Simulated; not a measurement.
# Relaxing Na3As-type LaF3

**What was measured.** A cell as deposited of hexagonal LaF3 (space group P6_3/mmc), temperature not stated, from the Crystallography Open Database (1952), has a, c = 4.148, 7.354 Å and 13.70 Å³/atom.

Level of theory: DFT, PBE, scalar-relativistic, no spin polarisation; plane waves to 420 eV with PAW datasets, 8×8×4 k-mesh, Gaussian smearing of 0.05 eV. The datasets are the program's generated set soft_2.

The start was a prototype's sites filled with these elements; the Crystallography Open Database holds the compound in this structure.

Starting cell, 1 % over the database's volume:

```
CELL_PARAMETERS angstrom
4.16772 0.00000 0.00000
-2.08386 3.60935 0.00000
0.00000 0.00000 7.35740
ATOMIC_POSITIONS crystal
La 0.33333 0.66667 0.25000
La 0.66667 0.33333 0.75000
F 0.00000 0.00000 0.25000
F 0.00000 0.00000 0.75000
F 0.33333 0.66667 0.91700
F 0.66667 0.33333 0.41700
F 0.66667 0.33333 0.08300
F 0.33333 0.66667 0.58300
```

The steps in volume:

| run | level | k-mesh | kind | V (Å³/atom) | P (GPa) | E − E(final) (meV/atom) | gap on the mesh (eV) |
| --- | --- | --- | --- | --- | --- | --- | --- |
| 1 | PBE | 8×8×4 | cell and atoms relaxed | 14.09 | 0.0 | 0.0 | 5.81 |

Cell and atoms are those of this level's equilibrium.

The final structure (symmetry read at 0.01 Å). Symmetry: P6_3/mmc, No. 194, hexagonal system. The conventional cell has a = 4.198 Å, b = 4.198 Å, c = 7.385 Å, α = 90.00°, β = 90.00°, γ = 120.00°. La (site symmetry -6m2) has 11 F at 2.42 to 2.73 Å as nearest neighbours. F (site symmetry -6m2) is surrounded by 3 La at 2.42 Å and 6 F at 2.73 Å. F (site symmetry 3m) is surrounded by 4 La at 2.43 to 2.73 Å and 7 F at 2.53 to 2.73 Å. (Neighbours are counted to 15 % beyond the shortest distance.)

```json
{"atom": "La", "site": "2c", "symmetry": "-6m2", "x": "0.3333", "y": "0.6667", "z": "0.2500"}
{"atom": "F", "site": "2b", "symmetry": "-6m2", "x": "0.0000", "y": "0.0000", "z": "0.2500"}
{"atom": "F", "site": "4f", "symmetry": "3m.", "x": "0.3333", "y": "0.6667", "z": "0.9215"}
```

- At the final geometry the gap, band path included, is 5.81 eV.
- The equation of state gives B0 = 107 GPa and B0′ = 5.0.
- The elastic tensor is positive definite (smallest eigenvalue 7.3 GPa).
- Against the elements' standard states, run alike and uncorrected, the formation energy is -4.12 eV/atom.
- The runs in the table took roughly 1.5 core-minutes.

**What lies behind the numbers.**

Formal charges La³⁺, F⁻ balance and leave closed shells on every ion, so a band insulator is expected, and the gap is 5.81 eV.

Within 0.6 eV of the edges the projected states are 97 % F 2p at the top of the valence band and 98 % La 4f at the bottom of the conduction band. The gap runs from the anion's p states to empty La levels; semilocal functionals put empty 4f levels too low, so in the real crystal the edge is more likely La 5d.

**Comparison.** The computed cell (4.198, 7.385 Å, 14.09 Å³/atom) differs from the database's by +2.9 % in volume, about +0.9 % in length. PBE usually overestimates volumes by a few per cent. The static lattice also lacks zero-point motion and thermal expansion, roughly 0.8 to 2.1 % in volume at 300 K (room temperature assumed) by Grüneisen's rule, γ·3k_BT/(B0·V0) with γ of 1 to 2.5, so its own overestimate is larger than the figure.

Semilocal functionals underestimate band gaps, commonly by a third or more. No spin–orbit coupling, a notable omission for heavy elements.

Hardware used for the timed runs behind this: 4 threads of Arm Neoverse V1. The hosts were shared with other jobs. The program was a development build.
